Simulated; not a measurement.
Input and command of a calculation (plane waves; scalar-relativistic PAW potentials unless the input names others):

```yaml
crystal:
  lattice:
    - [-3.1452826441, 0.0, 0.0]
    - [-1.5726413221, -2.7238946718, 0.0]
    - [-0.3145282644, 0.0, 10.19378746]
  atoms:
    - { symbol: Al, position: [-0.0347381885, 0.0, 0.347381885] }
    - { symbol: Al, position: [-0.0847381885, 0.0, 0.847381885] }
    - { symbol: Ga, position: [0.6570329562, 0.6666666667, 0.096337105] }
    - { symbol: Ga, position: [0.6070329562, 0.6666666667, 0.596337105] }
    - { symbol: "N", position: [0.5763014847, 0.6666666667, 0.90365182] }
    - { symbol: "N", position: [0.6263014847, 0.6666666667, 0.40365182] }
    - { symbol: "N", position: [-0.0161829195, 0.0, 0.161829195] }
    - { symbol: "N", position: [-0.0661829195, 0.0, 0.661829195] }
basis:
  ecutwfc: 420
kpoints:
  mp_grid: { grid: [8, 8, 3] }
hamiltonian:
  xcs: lda
scf:
  occupations: { method: gaussian, width: 0.05 }
  max_iter: 60
output:
  forces: true
  eigenvalues: true
  stress: true
```

```bash
dft run input.yaml --threads 2 --pin off --max-ram 5120MiB --backend cpu --events-out ev --progress --plain --runs-dir out
```

Problem. What is wrong with this input?

Solution. The program refuses it, because of a misspelt key (the key hamiltonian.xc typed as xcs). With the key spelt rightly it is accepted.

Abridged log:
```
Error: YAML parse error: error: line 20 column 3: unknown field `xcs`, expected one of xc, dispersion, noncollinear_xc, pseudopotentials, hubbard, deformation_potential_offset, integrals
  --> <input>:20:3
   |
18 |   mp_grid: { grid: [8, 8, 3] }
19 | hamiltonian:
20 |   xcs: lda
   |   ^ unknown field `xcs`, expected one of xc, dispersion, noncollinear_xc, pseudopotentials, hubbard, deformation_potential_offset, integrals
21 | scf:
22 |   occupations: { method: gaussian, width: 0.05 }
   |
```